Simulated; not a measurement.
# Co3Mo (Pm-3m): notebook

Runs on Co3Mo. Level: PBEsol. Tasks: single point.

Program: an electronic-structure code. These are calculated values, not measurements. Logs are shortened: lines on timing, memory, paths and dates and some standing lists are left out, and cuts for length are marked.

## Step 1: Starting point

It takes space group Pm-3m (No. 221, cubic). The conventional cell has a = 3.563 Å, b = 3.563 Å, c = 3.563 Å, α = 90.00°, β = 90.00°, γ = 90.00°. Around Mo (site symmetry m-3m) lie 12 Co at 2.52 Å. Co (site symmetry 4/mmm) is surrounded by 4 Mo at 2.52 Å and 8 Co at 2.52 Å.

The cell comes from a database or a generator and needn't be the stable form of this composition.

## Step 2: Single point, PBEsol

input.yaml reads:

```yaml
crystal:
  lattice:
    - [3.5626663367, 0.0, 0.0]
    - [0.0, 3.5626663367, 0.0]
    - [0.0, 0.0, 3.5626663367]
  atoms:
    - { symbol: Mo, position: [0.0, 0.0, 0.0] }
    - { symbol: Co, position: [0.0, 0.5, 0.5] }
    - { symbol: Co, position: [0.5, 0.0, 0.5] }
    - { symbol: Co, position: [0.5, 0.5, 0.0] }
hamiltonian:
  xc: pbesol
  pseudopotentials: { kind: paw }
kpoints:
  mp_grid: { grid: [8, 8, 8] }
scf:
  occupations: { method: fermi_dirac, width: 0.05 }
output:
  forces: true
  stress: true
  eigenvalues: true
```

Potentials or basis: built-in PAW.

The run is started by

```sh
dft run input.yaml --threads 2 --pin off --max-ram 5632MiB --backend cpu --events-out ev --progress --plain --runs-dir out
```

The program printed:

```text
Warning: RAYON_NUM_THREADS=2 ignored (pool sized by the plan → 2); use --threads N
Engine: dft, aarch64-unknown-linux-gnu
Pseudopotentials: kind: paw
Pseudopotential: Mo, paw, valence charge 14, recommended cutoff 420 eV (normal), Mo.paw
Pseudopotential: Co, paw, valence charge 17, recommended cutoff 420 eV (normal), Co.paw
Functional definition: PBEsol
  exchange = pbesol_x
  correlation = pbesol_c
Crystal: 4 atoms, lattice volume = 45.219 Å³
Basis set: ecut = 420 eV, 895 PW (Γ), exchange–correlation on 48×48×48 points (8 copies of the dense FFT grid, shifted against one another)
Bands: 39, of which v1, the nominal top of the filled ones, is band 33 counted from 1 (32 counted from 0)
Symmetry: 48 space group operations
Space group: Pm-3m (ITA 221), of the structure as read, at distance tolerance 3.6e-5 Å
k-points: 35 of 512
Non-local potential: Mo, projectors of the file, l = 0: 3, l = 1: 2, l = 2: 2, l = 3: 1
Non-local potential: Co, projectors of the file, l = 0: 3, l = 1: 2, l = 2: 3, l = 3: 1
PAW form: soft (Blöchl's): semilocal exchange-correlation on the pseudo side does not see the compensation charge
PAW frozen core: Mo, regenerated for the run's functional, and the local potential with it (the file was generated under x = pbe(κ = 0.804, μ = 0.2195149727645171), c = pbe(β = 0.06672455060314922))
PAW frozen core: Co, regenerated for the run's functional, and the local potential with it (the file was generated under x = pbe(κ = 0.804, μ = 0.2195149727645171), c = pbe(β = 0.06672455060314922))
PAW one-centre angular grid: Mo, 590 points (default); XC on 64 Gauss nodes
PAW one-centre angular grid: Co, 590 points (default); XC on 64 Gauss nodes
Initial density: superposition of atomic densities (neutral atoms: chi_scale 0, normalization atom), corrected by the library's trained network
Initial wavefunctions: pseudopotential atomic-orbital guess
Functional: x = pbesol(κ = 0.804, μ = 0.12345679012345678), c = pbesol(β = 0.046)
SCF iter   1: F=—  HF=-20176.671038 eV  |F-HF|=—  |Δ(HF+E_count)|=         —  Δρ=1.41e-2  dr2=1.60e-1  ethr=1.77e-3  ⟨swp⟩=5.6  Hψ=4415  notcnv=0
preconditioner: auto → Kerker (q_TF=auto, 2.898 Å⁻¹)  [metal: Δε(μ)=0.018 eV  Ē_g=4.479 eV  σ=0.050 eV  W_gap=0.09  n_scr=18 (ndim 8)  ℏωp=31.7 eV  f_vac=0.000  D(μ)=4.23/eV (n_scr^D=56)]
SCF iter   2: F=—  HF=-20176.652239 eV  |F-HF|=—  |Δ(HF+E_count)|=   1.88e-2  Δρ=8.46e-3  dr2=6.06e-2  ethr=2.47e-4  ⟨swp⟩=2.0  Hψ=1836  notcnv=0  defer=1
SCF iter   3: F=—  HF=-20176.644879 eV  |F-HF|=—  |Δ(HF+E_count)|=   7.36e-3  Δρ=1.43e-3  dr2=1.36e-3  ethr=9.32e-5  ⟨swp⟩=2.0  Hψ=1737  notcnv=0  defer=1
SCF iter   4: F=—  HF=-20176.644671 eV  |F-HF|=—  |Δ(HF+E_count)|=   2.08e-4  Δρ=5.01e-4  dr2=1.12e-4  ethr=2.10e-6  ⟨swp⟩=2.1  Hψ=1933  notcnv=0  defer=1
SCF iter   5: F=—  HF=-20176.644636 eV  |F-HF|=—  |Δ(HF+E_count)|=   3.42e-5  Δρ=1.33e-4  dr2=1.08e-5  ethr=1.73e-7  ⟨swp⟩=2.0  Hψ=2001  notcnv=0  defer=1
SCF iter   6: F=—  HF=-20176.644417 eV  |F-HF|=—  |Δ(HF+E_count)|=   2.20e-4  Δρ=4.58e-5  dr2=6.41e-7  ethr=1.66e-8  ⟨swp⟩=2.0  Hψ=1909  notcnv=0  defer=1
SCF iter   7: F=—  HF=-20176.644417 eV  |F-HF|=—  |Δ(HF+E_count)|=   2.00e-7  Δρ=2.27e-5  dr2=2.16e-7  ethr=1.54e-10  ⟨swp⟩=5.5  Hψ=5350  notcnv=0
SCF iter   8: F=-20176.644417 eV  HF=-20176.644417 eV  |F-HF|=5.70e-9  |Δ(HF+E_count)|=   3.39e-8  Δρ=3.50e-6  dr2=4.14e-9  ethr=1.54e-10  ⟨swp⟩=4.0  Hψ=4237  notcnv=0
SCF 1 converged in 8 iterations: F = -20176.644417 eV  dr2 = 4.14e-9
SCF converged after 8 iterations
Free energy (F): -20176.644417 eV
Harris-Foulkes:  -20176.644417 eV  (|F-HF|=5.70e-9)
Internal energy: -20176.611094 eV  (E = F + TS)
E sigma→0 (E₀):  -20176.627755 eV
Entropy (-TS):   -0.033322 eV (-8.331 meV/atom)
Fermi energy:    20.825068 eV
--- Per-component energies (eV) ---
  E_band       = -685.852107
  E_kinetic    = 1812.588548
  E_local      = -9307.107946  (includes V_loc(G=0)·N_el)
  E_nonlocal   = 1507.006015
  E_hartree    = 3877.114653
  E_xc         = -659.243589
  E_vxc        = -846.810602  (∫ρ·V_xc dr)
  E_paw        = -7590.209771  (= ΣΔE_a)
  E_vpaw       = -1605.762477  (= ΣTr[D̂ρ^β])
  E_aug_tail   = 0.000205  (compensation charges beyond the density's cutoff)
  E_ewald      = -9817.533765
  E_core_change = 0.774557  (= ΣΔE_core)
  E_smearing   = -0.033322  (= −TS)
  E_closure    = -0.000000  (closes the sum)
  Σ components = -20176.644417   (vs F -20176.644417, Δ=0.00e0)
--- Forces (eV/Å), atoms counted from 1 ---
  atom   1  Mo    -0.00000000     0.00000000    -0.00000000
  atom   2  Co     0.00000000     0.00000000    -0.00000000
  atom   3  Co     0.00000000    -0.00000000     0.00000000
  atom   4  Co     0.00000000    -0.00000000     0.00000000
  max |Σ_I F_I| component: 2.01e-28 eV/Å
--- Stress (GPa, compression-positive) ---
       -4.975114      -0.000000       0.000000
       -0.000000      -4.975114       0.000000
        0.000000       0.000000      -4.975114
  P = ⅓ Tr σ = -4.9751 GPa (-49.751 kbar)
--- Band table (eV; the first three rows and the last of 35) ---
  k-point 0: bands = ["-73.9517", "-73.9035", "-73.9035", "-40.5235", "-37.4552", "-37.4552", "-37.4552", "-37.3694", "-37.3694", "-37.3694", "-37.2126", "-37.2126", "-37.2126", "-14.6173", "-14.6173", "-14.6173", "11.9844", "14.9591", "14.9591", "16.2369", "16.2369", "16.2369", "16.4852", "18.8789", "18.8789", "18.8789", "20.3084", "20.3084", "20.8511", "21.1758", "21.1758", "21.1758", "22.4474", "22.4474", "23.5202", "23.5202", "23.5202", "23.7000", "23.7000"]
  k-point 1: bands = ["-73.9500", "-73.9051", "-73.9035", "-40.5247", "-37.4510", "-37.4510", "-37.4475", "-37.3706", "-37.3706", "-37.3698", "-37.2187", "-37.2154", "-37.2154", "-14.6315", "-14.6180", "-14.6180", "12.2095", "15.0894", "15.1084", "16.3215", "16.3450", "16.3450", "16.5646", "18.7716", "18.9536", "18.9536", "20.2153", "20.3321", "20.7612", "20.7826", "20.7826", "21.1761", "22.0282", "22.3232", "22.5225", "22.5225", "23.3180", "23.5008", "25.0216"]
  k-point 2: bands = ["-73.9454", "-73.9095", "-73.9034", "-40.5275", "-37.4399", "-37.4399", "-37.4270", "-37.3746", "-37.3746", "-37.3707", "-37.2354", "-37.2223", "-37.2223", "-14.6658", "-14.6199", "-14.6199", "12.8517", "15.4404", "15.4443", "16.5643", "16.6655", "16.6655", "16.7823", "18.4732", "19.1711", "19.1711", "19.8850", "19.8850", "19.9511", "20.3656", "20.5107", "20.9054", "21.1767", "21.7006", "21.7006", "22.0363", "22.6845", "23.4563", "26.6330"]
  k-point 34: bands = ["-73.9193", "-73.9193", "-73.9193", "-40.5120", "-37.4769", "-37.4769", "-37.4769", "-37.4359", "-37.3006", "-37.3006", "-37.3006", "-37.1823", "-37.1823", "-14.6746", "-14.6746", "-14.6746", "15.1665", "15.1665", "15.1665", "16.5622", "18.7258", "18.7258", "18.7258", "18.7517", "18.7517", "18.9174", "18.9174", "18.9174", "20.2185", "20.9282", "20.9282", "20.9282", "21.2911", "21.2911", "21.2911", "22.2236", "22.2236", "22.2236", "22.8915"]
```

Wall time 2 s (2 threads of Arm Neoverse V2, shared host); peak memory 0.35 GiB.

Results:

```yaml
Free_energy: -20176.6444 eV
Pressure: -5.0 GPa
Band_gap_on_the_k_mesh: none (metal or under the smearing width)
```

Caveat: the PAW data sets come from PBE, with cores solved anew for the run's functional, which leaves a small shift of forces and pressure. Spin polarisation is off, so any magnetic state and its effect on volume and gap are missing.

## Step 3: Single point, PBEsol, collinear spin, ferromagnetic start

input.yaml reads:

```yaml
crystal:
  lattice:
    - [3.5626663367, 0.0, 0.0]
    - [0.0, 3.5626663367, 0.0]
    - [0.0, 0.0, 3.5626663367]
  atoms:
    - { symbol: Mo, position: [0.0, 0.0, 0.0], spin: 1.0 }
    - { symbol: Co, position: [0.0, 0.5, 0.5], spin: 2.0 }
    - { symbol: Co, position: [0.5, 0.0, 0.5], spin: 2.0 }
    - { symbol: Co, position: [0.5, 0.5, 0.0], spin: 2.0 }
hamiltonian:
  xc: pbesol
  pseudopotentials: { kind: paw }
magnetization:
  spin_polarized: true
kpoints:
  mp_grid: { grid: [8, 8, 8] }
scf:
  occupations: { method: fermi_dirac, width: 0.05 }
output:
  forces: true
  stress: true
  eigenvalues: true
```

Potentials or basis: built-in PAW.

The run is started by

```sh
dft run input.yaml --threads 2 --pin off --max-ram 5632MiB --backend cpu --events-out ev --progress --plain --runs-dir out
```

Wall time 16 s (2 threads of Arm Neoverse V2, shared host); peak memory 0.45 GiB.

The run converged. Its results:

- Free energy: -20176.6460 eV
- Pressure: -4.8 GPa
- Band gap on the k mesh: none (metal or under the smearing width)
- Net moment: 0.50 μB per cell
- Absolute moment: 0.79 μB per cell
- Site moments: Mo -0.08; Co +0.21 μB

Levels at points of the mesh, in eV from the Fermi level:
Spin up:
```tsv
k point	band 30	band 31	band 32	band 33	band 34	band 35	band 36	band 37
(0.00, 0.00, 0.00)	0.20	0.20	0.20	1.57	1.57	2.68	2.68	2.68
(0.00, 0.00, -0.50)	-1.16	-1.09	-0.37	-0.25	-0.25	0.20	0.79	0.95
(0.00, -0.50, -0.50)	-1.27	-1.27	-1.04	-0.86	0.31	0.31	0.49	1.73
(-0.50, -0.50, -0.50)	-0.04	-0.04	-0.04	0.47	0.47	0.47	1.32	1.32
```
Spin down:
```csv
k point,band 29,band 30,band 31,band 32,band 33,band 34,band 35,band 36
"(0.00, 0.00, 0.00)",0.15,0.51,0.51,0.51,1.67,1.67,2.71,2.71
"(0.00, 0.00, -0.50)",-0.94,-0.94,-0.89,-0.20,-0.13,-0.13,0.52,0.91
"(0.00, -0.50, -0.50)",-1.26,-1.12,-1.12,-0.88,-0.57,0.41,0.43,0.43
"(-0.50, -0.50, -0.50)",-0.61,0.25,0.25,0.25,0.45,0.45,0.45,1.48
```

Caveat: the PAW data sets come from PBE, with cores solved anew for the run's functional, which leaves a small shift of forces and pressure; the starting moments weren't kept.

## Step 4: Single point, PBEsol, collinear spin, antiferromagnetic start

input.yaml, as its differences from that of step 3:

```diff
@@ -7,5 +7,5 @@
     - { symbol: Mo, position: [0.0, 0.0, 0.0], spin: 1.0 }
-    - { symbol: Co, position: [0.0, 0.5, 0.5], spin: 2.0 }
+    - { symbol: Co, position: [0.0, 0.5, 0.5], spin: -2.0 }
     - { symbol: Co, position: [0.5, 0.0, 0.5], spin: 2.0 }
-    - { symbol: Co, position: [0.5, 0.5, 0.0], spin: 2.0 }
+    - { symbol: Co, position: [0.5, 0.5, 0.0], spin: -2.0 }
 hamiltonian:
```

The run is started by

```sh
dft run input.yaml --threads 2 --pin off --max-ram 5632MiB --backend cpu --events-out ev --progress --plain --runs-dir out
```

Wall time 37 s (2 threads of Arm Neoverse V2, shared host); peak memory 0.56 GiB.

It converged, with:

| Item | Value |
| --- | --- |
| Free energy | -20176.6460 eV |
| Pressure | -4.8 GPa |
| Band gap on the k mesh | none (metal or under the smearing width) |
| Net moment | -0.50 μB per cell |
| Absolute moment | 0.79 μB per cell |
| Site moments | Mo +0.08; Co -0.21 μB |

Levels at points of the mesh, in eV from the Fermi level:
Spin up:
```csv
k point,band 28,band 29,band 30,band 31,band 32,band 33,band 34,band 35,band 36,band 37
"(0.00, 0.00, 0.00)",-0.43,0.15,0.51,0.51,0.51,1.67,1.67,2.71,2.71,2.71
"(0.00, 0.00, -0.50)",-1.12,-0.94,-0.94,-0.89,-0.20,-0.13,-0.13,0.52,0.91,0.92
"(0.00, -0.50, 0.00)",-1.12,-0.94,-0.94,-0.89,-0.20,-0.13,-0.13,0.52,0.91,0.92
"(0.00, -0.50, -0.50)",-2.37,-1.26,-1.12,-1.12,-0.88,-0.57,0.41,0.43,0.43,1.93
"(-0.50, 0.00, -0.50)",-2.37,-1.26,-1.12,-1.12,-0.88,-0.57,0.41,0.43,0.43,1.93
"(-0.50, -0.50, -0.50)",-1.84,-0.61,0.25,0.25,0.25,0.45,0.45,0.45,1.48,1.48
```
Spin down:
```csv
k point,band 31,band 32,band 33,band 34,band 35,band 36
"(0.00, 0.00, 0.00)",0.20,0.20,1.57,1.57,2.68,2.68
"(0.00, 0.00, -0.50)",-1.09,-0.37,-0.25,-0.25,0.20,0.79
"(0.00, -0.50, 0.00)",-1.09,-0.37,-0.25,-0.25,0.20,0.79
"(0.00, -0.50, -0.50)",-1.27,-1.04,-0.86,0.31,0.31,0.49
"(-0.50, 0.00, -0.50)",-1.27,-1.04,-0.86,0.31,0.31,0.49
"(-0.50, -0.50, -0.50)",-0.04,-0.04,0.47,0.47,0.47,1.32
```

Caveat: the PAW data sets come from PBE, with cores solved anew for the run's functional, which leaves a small shift of forces and pressure; the starting moments weren't kept.

## Step 5: The runs side by side

| spin | gap on the mesh (eV) | pressure (GPa) | moment (μB) |
| --- | --- | --- | --- |
| off | none | -5.0 | - |
| collinear, ferromagnetic start | none | -4.8 | 0.50 |
| collinear, antiferromagnetic start | none | -4.8 | 0.50 |

Alike in all rows: task single point; level PBEsol; potentials or basis built-in PAW; cell as given; k mesh 8 × 8 × 8; cutoff (eV) 420; smearing fermi-dirac 0.05 eV.

Every run on the cell as given and a fine mesh finds a metal.

Caveats: the PAW data sets come from PBE, with cores solved anew for the run's functional, which leaves a small shift of forces and pressure; the starting moments weren't kept (some runs).

Total energies depend on the potentials used, so only differences within one code and one set of settings carry meaning.
